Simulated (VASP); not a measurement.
# TiNi (Pm-3m) in VASP: settings compared

Aim: see how the results for TiNi move with the level of theory and the settings. Levels: PBE+U, PBEsol. Tasks: density of states, equation of state.

Everything below comes from runs of VASP 6.6.1. Logs are shortened: lines on timing, memory, paths and dates and some standing lists are left out, and cuts for length are marked.

## 1. The crystal as given

It takes space group Pm-3m (No. 221, cubic). The conventional cell has a = 2.988 Å, b = 2.988 Å, c = 2.988 Å, α = 90.00°, β = 90.00°, γ = 90.00°. Around Ni (site symmetry m-3m) lie 8 Ti at 2.59 Å. Ti (site symmetry m-3m) has 8 Ni at 2.59 Å as nearest neighbours.

The cell comes from a database or a generator and needn't be the stable form of this composition.

## 2. Density of states, PBE+U, collinear spin, antiferromagnetic start

POSCAR

```
TiNi
1.0
    2.9880661300      0.0000000000      0.0000000000
    0.0000000000      2.9880661300      0.0000000000
    0.0000000000      0.0000000000      2.9880661300
Ni Ti
1 1
Direct
    0.0000000000      0.0000000000      0.0000000000
    0.5000000000      0.5000000000      0.5000000000
```

INCAR.step1

```
SYSTEM = TiNi
  PREC = Accurate
  ENCUT = 520
  EDIFF = 1E-7
  ISMEAR = -1
  SIGMA = 0.05
  LREAL = .FALSE.
  LASPH = .TRUE.
  NELM = 120
  ALGO = Normal
  ISIF = 2
  LWAVE = .FALSE.
  LCHARG = .TRUE.
  ISPIN = 2
  MAGMOM = 1 -1
  LMAXMIX = 4
  LDAU = .TRUE.
  LDAUTYPE = 2
  LDAUL = 2 2
  LDAUU = 8 8
  LDAUJ = 0 0
  LDAUPRINT = 1
  GGA = PE
  NBANDS = 22
```

KPOINTS.step1

```
Automatic mesh
0
G
  7 7 7
  0 0 0
```

INCAR.step2

```
SYSTEM = TiNi
  PREC = Accurate
  ENCUT = 520
  EDIFF = 1E-7
  ISMEAR = -5
  SIGMA = 0.05
  LREAL = .FALSE.
  LASPH = .TRUE.
  NELM = 120
  ALGO = Normal
  ISIF = 2
  LWAVE = .FALSE.
  LCHARG = .FALSE.
  ISPIN = 2
  MAGMOM = 1 -1
  LORBIT = 11
  LMAXMIX = 4
  LDAU = .TRUE.
  LDAUTYPE = 2
  LDAUL = 2 2
  LDAUU = 8 8
  LDAUJ = 0 0
  LDAUPRINT = 1
  GGA = PE
  NBANDS = 22
  NEDOS = 2001
  ICHARG = 11
```

KPOINTS.step2

```
Automatic mesh
0
G
  11 11 11
  0 0 0
```

Potentials or basis: VASP PAW PBE potentials, release 64 (Ni, Ti_sv).

Launch:

```console
$ cat potpaw_PBE.64/Ni/POTCAR potpaw_PBE.64/Ti_sv/POTCAR > POTCAR
$ cp INCAR.step1 INCAR
$ cp KPOINTS.step1 KPOINTS
$ mpirun -np 1 vasp_std > vasp.out
$ cp INCAR.step2 INCAR
$ cp KPOINTS.step2 KPOINTS
$ mpirun -np 1 vasp_std > vasp.out
```

OUTCAR:

```text
SYSTEM = TiNi
   PREC = Accurate
   ENCUT = 520
   EDIFF = 1E-7
   ISMEAR = -5
   LREAL = .FALSE.
   LASPH = .TRUE.
   NELM = 120
   ISIF = 2
   ISPIN = 2
   LORBIT = 11
   GGA = PE
   ICHARG = 11

 ion  position               nearest neighbor table
   1  0.000  0.000  0.000-   2 2.59   2 2.59   2 2.59   2 2.59   2 2.59   2 2.59   2 2.59   2 2.59

   2  0.500  0.500  0.500-   1 2.59   1 2.59   1 2.59   1 2.59   1 2.59   1 2.59   1 2.59   1 2.59

  LATTYP: Found a simple cubic cell.
 ALAT       =     2.9880661300

  Lattice vectors:

 A1 = (   2.9880661300,   0.0000000000,   0.0000000000)
 A2 = (   0.0000000000,   2.9880661300,   0.0000000000)
 A3 = (   0.0000000000,   0.0000000000,   2.9880661300)

Analysis of symmetry for initial positions (statically):
=====================================================================
 Subroutine PRICEL returns:
 Original cell was already a primitive cell.

 Routine SETGRP: Setting up the symmetry group for a
 simple cubic supercell.

 Subroutine GETGRP returns: Found 48 space group operations
 (whereof 48 operations were pure point group operations)
 out of a pool of 48 trial point group operations.

The static configuration has the point symmetry O_h .

Analysis of symmetry for dynamics (positions and initial velocities):
=====================================================================
 Subroutine PRICEL returns:
 Original cell was already a primitive cell.

 Routine SETGRP: Setting up the symmetry group for a
 simple cubic supercell.

 Subroutine GETGRP returns: Found 48 space group operations
 (whereof 48 operations were pure point group operations)
 out of a pool of 48 trial point group operations.

The dynamic configuration has the point symmetry O_h .

Analysis of structural, dynamic, and magnetic symmetry:
=====================================================================
 Subroutine PRICEL returns:
 Original cell was already a primitive cell.

 Routine SETGRP: Setting up the symmetry group for a
 simple cubic supercell.

 Subroutine GETGRP returns: Found 48 space group operations
 (whereof 48 operations were pure point group operations)
 out of a pool of 48 trial point group operations.

The overall configuration has the point symmetry O_h .

 Subroutine INISYM returns: Found 48 space group operations
 (whereof 48 operations are pure point group operations),
 and found     1 'primitive' translations

----------------------------------------------------------------------------------------

                                     Primitive cell

  volume of cell :      26.6791

  direct lattice vectors                    reciprocal lattice vectors
     2.988066130  0.000000000  0.000000000     0.334664615  0.000000000  0.000000000
     0.000000000  2.988066130  0.000000000     0.000000000  0.334664615  0.000000000
     0.000000000  0.000000000  2.988066130     0.000000000  0.000000000  0.334664615

  length of vectors
     2.988066130  2.988066130  2.988066130     0.334664615  0.334664615  0.334664615

  position of ions in fractional coordinates (direct lattice)
     0.000000000  0.000000000  0.000000000
     0.500000000  0.500000000  0.500000000

  ion indices of the primitive-cell ions
   primitive index   ion index
                 1           1
                 2           2

----------------------------------------------------------------------------------------

 KPOINTS: Automatic mesh

Automatic generation of k-mesh.
 Grid dimensions read from file:
 generate k-points for:   11   11   11

 Generating k-lattice:

  Cartesian coordinates                     Fractional coordinates (reciprocal lattice)
     0.030424056  0.000000000  0.000000000     0.090909091  0.000000000  0.000000000
     0.000000000  0.030424056  0.000000000     0.000000000  0.090909091  0.000000000
     0.000000000  0.000000000  0.030424056     0.000000000  0.000000000  0.090909091

  Length of vectors
     0.030424056  0.030424056  0.030424056

  Shift w.r.t. Gamma in fractional coordinates (k-lattice)
     0.000000000  0.000000000  0.000000000
[... 45 lines left out ...]
  o =  0.1297  v =  0.0000  0.0000  0.0000  0.0000  0.0000  0.0000 -0.9904  0.0000 -0.1381  0.0000      0.0000  0.0000  0.0000  0.0000  0.0000  0.0000  0.0000  0.0000  0.0000  0.0000
  o =  0.1297  v =  0.0000  0.0000  0.0000  0.0000  0.0000  1.0000  0.0000  0.0000  0.0000  0.0000      0.0000  0.0000  0.0000  0.0000  0.0000  0.0000  0.0000  0.0000  0.0000  0.0000
  o =  0.1639  v =  0.0000 -0.0000 -0.0000 -0.0000  1.0000  0.0000  0.0000  0.0000  0.0000  0.0000      0.0000  0.0000  0.0000  0.0000  0.0000  0.0000  0.0000  0.0000  0.0000  0.0000
  o =  0.1639  v =  0.0000 -0.0000  1.0000  0.0000  0.0000  0.0000  0.0000  0.0000  0.0000  0.0000      0.0000  0.0000  0.0000  0.0000  0.0000  0.0000  0.0000  0.0000  0.0000  0.0000
  o =  0.2280  v =  0.0000 -0.0555 -0.0000  0.9985  0.0000  0.0000  0.0000  0.0000  0.0000  0.0000      0.0000  0.0000  0.0000  0.0000  0.0000  0.0000  0.0000  0.0000  0.0000  0.0000
  o =  0.2280  v =  0.0000 -0.9985 -0.0000 -0.0555 -0.0000  0.0000  0.0000  0.0000  0.0000  0.0000      0.0000  0.0000  0.0000  0.0000  0.0000  0.0000  0.0000  0.0000  0.0000  0.0000
  o =  0.2280  v =  1.0000  0.0000  0.0000  0.0000  0.0000  0.0000  0.0000  0.0000  0.0000  0.0000      0.0000  0.0000  0.0000  0.0000  0.0000  0.0000  0.0000  0.0000  0.0000  0.0000

 number of electron      21.9999986 magnetization       0.7002125

 Free energy of the ion-electron system (eV)
  ---------------------------------------------------
  ext. energy  EPLUGINS =         0.00000000
  ---------------------------------------------------
  free energy    TOTEN  =        -3.67771679 eV

  energy without entropy =       -3.67771679  energy(sigma->0) =       -3.67771679

 E-fermi :   9.8674     XC(G=0): -12.4679

 val. band max:        9.9052113763   @ k =   0.3636   0.3636   0.2727
 cond. band min:       9.8419584688   @ k =   0.3636   0.1818   0.0000
 fundamental gap:     -0.0632529075
 Fermi energy:         9.8674497408

 spin component 1

 k-point     1 :       0.0000    0.0000    0.0000
  band No.  band energies     occupation
      1     -50.0677      1.00000
      2     -26.0643      1.00000
      3     -26.0643      1.00000
      4     -26.0643      1.00000
      5       1.7831      1.00000
      6       5.0310      1.00000
[... 1193 lines left out ...]
     21      27.7162      0.00000
     22      28.3244      0.00000

 [... further k-points ...]

------------------------ aborting loop because EDIFF is reached ----------------------------------------

  FORCE on cell =-STRESS in cart. coord.  units (eV):
  Direction    XX          YY          ZZ          XY          YZ          ZX
  --------------------------------------------------------------------------------------
  -------------------------------------------------------------------------------------
  Total        0.7783649      0.7783649      0.7783649     -0.0000000     -0.0000000     -0.0000000
  in kB       46.7437123     46.7437123     46.7437123     -0.0000000     -0.0000000     -0.0000000
  external PRESSURE =      46.7437123 kB  Pullay stress =       0.0000000 kB

 VOLUME and BASIS-vectors are now :
 -----------------------------------------------------------------------------
  energy-cutoff  :      520.00
  volume of cell :       26.68
      direct lattice vectors                 reciprocal lattice vectors
     2.988066130  0.000000000  0.000000000     0.334664615  0.000000000  0.000000000
     0.000000000  2.988066130  0.000000000     0.000000000  0.334664615  0.000000000
     0.000000000  0.000000000  2.988066130     0.000000000  0.000000000  0.334664615

 POSITION                                       TOTAL-FORCE (eV/Angst)
 -----------------------------------------------------------------------------------
      0.00000      0.00000      0.00000         0.000000      0.000000      0.000000
      1.49403      1.49403      1.49403         0.000000      0.000000      0.000000
 -----------------------------------------------------------------------------------
    total drift:                                0.000000      0.000000     -0.000000

  FREE ENERGIE OF THE ION-ELECTRON SYSTEM (eV)
  ---------------------------------------------------
  free  energy   TOTEN  =        -3.6777167907 eV

  energy  without entropy=       -3.6777167907  energy(sigma->0) =       -3.67771679

 total charge

# of ion       s       p       d       tot
------------------------------------------
    1        0.550   0.459   8.837   9.846
    2        2.278   6.204   1.491   9.972
--------------------------------------------------
tot          2.828   6.663  10.327  19.818

 magnetization (x)

# of ion       s       p       d       tot
------------------------------------------
    1       -0.006   0.031   0.004   0.029
    2        0.008   0.018   0.521   0.547
--------------------------------------------------
tot          0.002   0.049   0.524   0.576
```

Run time: 60 s. Hardware: 1 thread of Intel Xeon Platinum 8375C at 2.90GHz (Ice Lake), shared host; peak memory 0.18 GiB.

What came out:

```yaml
Net_moment: 0.70 μB per cell
Site_moments: Ni +0.03; Ti +0.55 μB
Valence_electrons_inside_the_program's_atomic_spheres: Ni 9.85; Ti 9.97
```

Levels at points of the mesh, in eV from the Fermi level:
Spin up:
| k point | band 7 | band 8 | band 9 | band 10 | band 11 | band 12 | band 13 | band 14 | band 15 | band 16 |
| --- | --- | --- | --- | --- | --- | --- | --- | --- | --- | --- |
| (0.00, 0.00, 0.00) | -4.84 | -2.67 | -2.67 | -2.67 | 0.20 | 0.20 | 2.25 | 2.25 | 2.25 | 8.49 |
Spin down:
| k point | band 6 | band 7 | band 8 | band 9 | band 10 | band 11 | band 12 | band 13 | band 14 | band 15 |
| --- | --- | --- | --- | --- | --- | --- | --- | --- | --- | --- |
| (0.00, 0.00, 0.00) | -4.29 | -4.29 | -2.91 | -2.91 | -2.91 | 1.32 | 1.32 | 3.40 | 3.40 | 3.40 |

States per cell in windows of 0.5 eV (zero at the Fermi level; states under -8 eV left out):
```tsv
from (eV)	up	down	Ni1_d_down	Ni1_d_up	Ti2_d_up	Ti2_d_down	Ni1_p_down	Ni1_p_up
-8.0	0.02	0.01	0.00	0.00	0.00	0.00	0.00	0.00
-7.5	0.04	0.03	0.00	0.00	0.00	0.00	0.00	0.00
-7.0	0.05	0.04	0.00	0.00	0.00	0.00	0.00	0.00
-6.5	0.07	0.06	0.00	0.00	0.00	0.00	0.00	0.00
-6.0	0.09	0.08	0.01	0.01	0.00	0.00	0.00	0.00
-5.5	0.15	0.11	0.02	0.03	0.01	0.00	0.01	0.01
-5.0	0.51	0.35	0.15	0.24	0.05	0.02	0.01	0.01
-4.5	1.08	0.64	0.42	0.71	0.09	0.04	0.01	0.03
-4.0	0.81	1.42	1.10	0.62	0.05	0.08	0.02	0.01
-3.5	1.32	1.74	1.51	1.09	0.10	0.08	0.01	0.01
-3.0	1.44	0.85	0.69	1.22	0.07	0.03	0.02	0.02
-2.5	0.33	0.41	0.29	0.15	0.05	0.02	0.02	0.02
-2.0	0.16	0.20	0.07	0.06	0.04	0.03	0.02	0.01
-1.5	0.35	0.14	0.04	0.12	0.10	0.03	0.01	0.03
-1.0	0.40	0.34	0.12	0.10	0.14	0.07	0.03	0.04
-0.5	0.56	0.33	0.08	0.10	0.29	0.09	0.04	0.04
0.0	0.73	0.33	0.07	0.13	0.40	0.12	0.04	0.04
0.5	0.70	0.50	0.08	0.07	0.50	0.24	0.04	0.02
1.0	0.58	0.58	0.09	0.05	0.44	0.33	0.03	0.02
1.5	1.02	0.62	0.05	0.11	0.80	0.44	0.02	0.01
2.0	0.49	0.64	0.04	0.06	0.36	0.47	0.02	0.01
2.5	0.16	0.55	0.06	0.02	0.11	0.41	0.01	0.00
3.0	0.09	0.84	0.08	0.01	0.06	0.66	0.01	0.00
3.5	0.28	0.17	0.02	0.01	0.20	0.10	0.00	0.02
4.0	0.24	0.09	0.01	0.01	0.15	0.06	0.00	0.02
4.5	0.17	0.12	0.01	0.01	0.09	0.09	0.00	0.02
5.0	0.14	0.41	0.01	0.01	0.06	0.30	0.02	0.02
5.5	0.11	0.21	0.01	0.01	0.04	0.12	0.02	0.01
6.0	0.07	0.16	0.01	0.01	0.02	0.08	0.02	0.01
6.5	0.04	0.09	0.01	0.00	0.01	0.04	0.01	0.01
7.0	0.06	0.06	0.00	0.01	0.01	0.02	0.01	0.00
7.5	0.28	0.06	0.00	0.03	0.08	0.01	0.01	0.02
```

Eigenvalues of the final occupation matrices:
```
    site  spin  trace               eigenvalues
site 1 d     1   4.44  0.87 0.87 0.87 0.92 0.92
site 1 d     2   4.45  0.88 0.88 0.90 0.90 0.90
site 2 d     1   1.01  0.16 0.16 0.23 0.23 0.23
site 2 d     2   0.49  0.05 0.05 0.13 0.13 0.13
```

Caveat: the U is typed as a test and isn't derived for this compound; tetrahedron occupations give inexact forces and stress in metals. The state reached can hang on the start; a lower one may exist.

## 3. Equation of state, PBEsol, collinear spin, ferromagnetic start, 12.59 Å³/atom (a relaxed cell with its volume scaled by 0.96)

INCAR

```
SYSTEM = TiNi
ALGO     = Normal         ! electronic algorithm
EDIFF    = 1E-6           ! SCF threshold, eV
ENCUT    = 520            ! plane-wave cutoff, eV
GGA      = PS             ! functional
ISIF     = 2              ! what is computed and relaxed
ISMEAR   = -1             ! smearing method
ISPIN    = 2              ! spin polarisation
LASPH    = .TRUE.         ! aspherical terms in the spheres
LCHARG   = .FALSE.        ! write CHGCAR
LMAXMIX  = 4              ! l up to which the mixer works
LORBIT   = 11             ! projections on sites
LREAL    = .FALSE.        ! projectors in reciprocal space
LWAVE    = .FALSE.        ! write WAVECAR
MAGMOM   = 1 1            ! initial moments
NELM     = 150            ! most SCF steps
PREC     = Accurate       ! precision mode
SIGMA    = 0.05           ! smearing width, eV
```

KPOINTS

```
k-points
0
G
  8 8 8
  0 0 0
```

POSCAR

```
TiNi                                    
1.0
    2.9308701385     -0.0000000000     -0.0000000000
   -0.0000000000      2.9308701385     -0.0000000000
   -0.0000000000     -0.0000000000      2.9308701385
  Ni              Ti            
     1     1
Direct
     0.0000000000000000    0.0000000000000000    0.0000000000000000
     0.5000000000000000    0.5000000000000000    0.5000000000000000
```

Potentials or basis: VASP PAW PBE potentials, release 64 (Ni, Ti_sv).

Launch:

```console
$ cat potpaw_PBE.64/Ni/POTCAR potpaw_PBE.64/Ti_sv/POTCAR > POTCAR
$ mpirun -np 1 vasp_std > vasp.out
```

Wall time 20 s (1 thread of Intel Xeon Platinum 8259CL at 2.50GHz (Skylake/Cascade Lake), shared host); peak memory 0.16 GiB.

It converged, with:

| Item | Value |
| --- | --- |
| Free energy | -15.1892 eV |
| Pressure | 7.3 GPa |
| Band gap on the k mesh | none (metal or under the smearing width) |
| Net moment | 0.00 μB per cell |
| Valence electrons inside the program's atomic spheres | Ni 9.48; Ti 10.35 |

Caveat: the PAW data sets were made with another functional, which shifts forces and pressure a little.

(Part 1 of 2 ends here.)
